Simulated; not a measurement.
**Two inputs for YVO₄**

This input was run with an electronic-structure code:

```yaml
crystal:
  lattice:
    - [-3.563, 3.563, 3.0895]
    - [3.563, -3.563, 3.0895]
    - [3.563, 3.563, -3.0895]
  atoms:
    - { symbol: "Y", position: [0.0, 0.0, 0.0] }
    - { symbol: "Y", position: [0.75, 0.25, 0.5] }
    - { symbol: V, position: [0.5, 0.5, 0.0] }
    - { symbol: V, position: [0.25, 0.75, 0.5] }
    - { symbol: O, position: [0.5104521757, 0.3249942289, 0.1854579468] }
    - { symbol: O, position: [0.2395478243, 0.9250057711, 0.3145420532] }
    - { symbol: O, position: [0.1395362822, 0.3249942289, 0.8145420532] }
    - { symbol: O, position: [0.6104637178, 0.9250057711, 0.6854579468] }
    - { symbol: O, position: [0.0749942289, 0.7604521757, 0.6854579468] }
    - { symbol: O, position: [0.6750057711, 0.4895478243, 0.8145420532] }
    - { symbol: O, position: [0.0749942289, 0.3895362822, 0.3145420532] }
    - { symbol: O, position: [0.6750057711, 0.8604637178, 0.1854579468] }
kpoints:
  mp_grid: { grid: [5, 5, 5] }
scf:
  occupations: { method: fermi_dirac, width: 0.02 }
  convergence: { dr2_threshold: 1.0e-09 }
hamiltonian:
  xc: pbe
  pseudopotentials: { kind: paw }
  hubbard: { sites: [{ species: "Y", l: d, u_eff: 4.0 }], double_counting: fll }
output:
  forces: true
  stress: true
  populations: true
  efg:
    quadrupole_moments_barn: { V: -0.052, O: -0.02558 }
    contact_densities: true
```

It converged. Of its output the block on the nuclei alone is shown, without the SCF iterations, energies, forces and stress (one atom of each set):

```
--- PAW observables at the nuclei: V_zz in 10²¹ V/m², potentials from the cell's mean, atoms counted from 1 ---
  atom   1  Y  V_zz =    +3.701000   η = 0.0000   by run symmetry: allowed
            electrostatic potential = -5713.409593 V   contact ρ = 443892.133015 e/Å³
  atom   3  V  V_zz =    -3.284180   η = 0.0000   by run symmetry: allowed   C_q = +4.1294 MHz
            electrostatic potential = -2688.956018 V   contact ρ = 66022.058188 e/Å³
  atom   5  O  V_zz =    -1.800637   η = 0.9716   by run symmetry: allowed   C_q = +1.1137 MHz
            electrostatic potential = -623.625459 V   contact ρ = 2158.234704 e/Å³
```

(1) Can these gradients be trusted, and how do they compare with a run on standard settings?

Answers

(1) As results of these settings, within the limits told below. Against the standard input the change is `scf.convergence.dr2_threshold`: not typed → 1e-09; `hamiltonian.hubbard`: not typed → {sites: [{species: Y, l: d, u_eff: 4.0}], double_counting: fll}. A site carries the number of its first atom; V_zz in 10²¹ V/m².

```
site  V_zz standard  η standard  V_zz here  η here
   Y           3.81        0.00       3.70    0.00
   V          -3.45        0.00      -3.28    0.00
   O          -1.75        0.84      -1.80    0.97
```

The largest change of V_zz is on V, from -3.45 to -3.28. In per cent, |V_zz| changes by -3 on Y, -5 on V, +3 on O (all sites that start above 0.5). At these positions, which the reference run relaxed to, the changed run has forces up to 0.3 eV/Å, so its atoms aren't at their own equilibrium. Its pressure is 9 GPa, against 6 GPa in the reference run.

On the reference run: At this cell the PBE pressure is 6 GPa, so with PBE the cell would grow if it were relaxed. Without spin–orbit coupling (the program notes it for Y) the gradients can shift by some per cent, and by up to a factor of two, as the program warns. The database positions were far from equilibrium, so the relaxed structure may not be the compound's real one.

Of two timed runs behind this (inputs of 12 atoms), the shorter needed 21 s of wall time and the longer 45 s, on one thread of Arm Neoverse V2. Launch command: `dft run input.yaml --threads 1 --pin off --max-ram 2560MiB --backend cpu --events-out ev --progress --plain --runs-dir out`. The hosts were shared, and the program was a development build.
